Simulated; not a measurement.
**What is wrong with this input? (CaIn)**

The input below was meant for crystalline CaIn, with PBE, plane waves and PAW.

```yaml
crystal:
  lattice:
    - [3.84336532, 0.0, 0.0]
    - [0.0, 3.84336532, 0.0]
    - [0.0, 0.0, 3.84336532]
  atoms:
    - { symbol: Ca, position: [0.0, 0.0, 0.0] }
    - { symbol: In, position: [0.5, 0.5, 0.5] }
basis:
  ecutwfc: 420
kpoints:
  mp_grid: { grid: [1, 1, 1] }
hamiltonian:
  xc: pbe
scf:
  occupations: { method: gaussian, width: 0.1 }
output:
  forces: true
  stress: true
  eigenvalues: true
```

Output, shortened (HF is the Harris–Foulkes energy, dr2 the density residual in eV):

```text
Pseudopotential: In, paw, valence charge 13, recommended cutoff 420 eV (normal)
Crystal: 2 atoms, lattice volume = 56.772 Å³
Basis set: ecut = 420 eV, 1141 PW (Γ), exchange–correlation on 54×54×54 points (8 copies of the dense FFT grid, shifted against one another)
Bands: 16, of which v1, the nominal top of the filled ones, is band 12 counted from 1 (11 counted from 0)
Symmetry: 48 space group operations
Space group: Pm-3m (ITA 221), of the structure as read, at distance tolerance 3.8e-5 Å
k-points: 1
Initial density: superposition of atomic densities, corrected by the library's trained network
SCF iter   1: HF=-7412.282138 eV  Δρ=7.43e-2  dr2=7.30e0
SCF iter   2: HF=-7410.336285 eV  Δρ=3.63e-2  dr2=1.40e0
SCF iter   3: HF=-7409.929895 eV  Δρ=1.11e-2  dr2=1.45e-1
SCF iter   4: HF=-7409.934354 eV  Δρ=1.80e-2  dr2=4.25e-1  recentre
   ...
SCF iter  10: HF=-7409.907492 eV  Δρ=5.17e-5  dr2=3.59e-6
SCF iter  11: HF=-7409.907507 eV  Δρ=1.95e-5  dr2=5.28e-7
SCF iter  12: F=-7409.907507 eV  HF=-7409.907507 eV  Δρ=4.91e-6  dr2=1.95e-8
SCF 1 converged in 12 iterations: F = -7409.907507 eV  dr2 = 1.95e-8
SCF converged after 12 iterations
Free energy (F): -7409.907507 eV
E sigma→0 (E₀):  -7409.846564 eV
Entropy (-TS):   -0.121886 eV (-60.943 meV/atom)
Fermi energy:    10.790837 eV
--- Forces (eV/Å), atoms counted from 1 ---
  atom   1  Ca    -0.00000000    -0.00000000    -0.00000000
  atom   2  In    -0.00000000     0.00000000     0.00000000
--- Stress (GPa, compression-positive) ---
       -6.604129      -0.000000       0.000000
       -0.000000      -6.604129      -0.000000
       -0.000000       0.000000      -6.604129
  P = ⅓ Tr σ = -6.6041 GPa (-66.041 kbar)
```

Task: The run converged, but its numbers aren't those of the intended crystal and state. Why?

Result: The fault is one k-point for a metal. One point can't sample a Fermi surface. The cure is a converged mesh.

The change to the input:

```diff
 kpoints:
-  mp_grid: { grid: [1, 1, 1] }
+  mp_grid: { grid: [12, 12, 12] }
```

The mended run converges, with a pressure of 0.53 GPa, no gap. The faulty run's energy lay 2.91 eV per atom higher.

Cost: of two timed runs behind this (PBE single point; inputs of 2 atoms), the shorter took 0.49 s of wall time and the longer 3.4 s, on 2 threads (processor not recorded). The program was a development build.
